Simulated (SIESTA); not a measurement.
Runs of SIESTA 5.4.2 on Au. Symmetry: Fm-3m, No. 225, cubic system. The conventional cell has a = 4.070 Å, b = 4.070 Å, c = 4.070 Å, α = 90.00°, β = 90.00°, γ = 90.00°. Au (site symmetry m-3m) has 12 Au at 2.88 Å as nearest neighbours. 

```tsv
task	potentials or basis	cell	gap on the mesh (eV)	pressure (GPa)
band structure	PseudoDojo 0.4 standard (PBEsol files), SZ (energy shift 0.003 Ry)	as given	none	30.3
band structure	PseudoDojo 0.4 standard (PBEsol files), TZDP (energy shift 0.003 Ry; two zetas on semicore shells)	as given	none	2.4
band structure	PseudoDojo 0.4 standard (PBEsol files), DZP (energy shift 0.003 Ry; two zetas on semicore shells)	as given	none	3.2
band structure	PseudoDojo 0.4 standard (PBEsol files), DZ (energy shift 0.003 Ry; two zetas on semicore shells)	as given	none	-2.6
single point	PseudoDojo 0.4 standard (PBEsol files), DZP (energy shift 0.003 Ry; two zetas on semicore shells)	cell strained at random at fixed volume	none	3.4
band structure	PseudoDojo 0.4 standard (PBEsol files), SZP (energy shift 0.003 Ry)	as given	none	-1.2
single point	PseudoDojo 0.4 standard (PBEsol files), DZP (energy shift 0.003 Ry; two zetas on semicore shells)	as given	none	3.2
band structure	PseudoDojo 0.4 standard (PBEsol files), TZP (energy shift 0.003 Ry; two zetas on semicore shells)	as given	none	(a)
```

Alike in all rows: level PBEsol; no spin polarisation; k mesh 11 × 11 × 11; smearing fermi-dirac 0.05 eV; grid cutoff 800 Ry; energy shift 0.003 Ry.

**Question.** Fill in the values left out.

**Answer.** (a) 2.0.

Caveats: short orbitals over semicore shells can move pressures by several GPa; the basis of atomic orbitals isn't converged, which shifts pressures, moduli and gaps; spin-orbit coupling is left out, which moves the levels of the heavy elements (some runs); the basis has no polarisation orbitals (some runs); the pressure on the cell as given is tens of GPa (some runs).

A k mesh can miss the band edges, and the runs leave out spin-orbit coupling on Au.

A gap of «none» marks a metal or a gap under the smearing width.

Runs at the PBE level aren't shown here.

Wall times: PBEsol band structure (6 runs), 3.5 to 29 s each; PBEsol single point (2 runs), 16 to 17 s each. They ran on one thread of AMD EPYC 7R43 (Zen 3) or Arm Neoverse V1. Launch command of the longest: `siesta < Au.fdf > Au.out 2>&1`. Each time covers all that its run computed. The hosts were shared with other jobs.
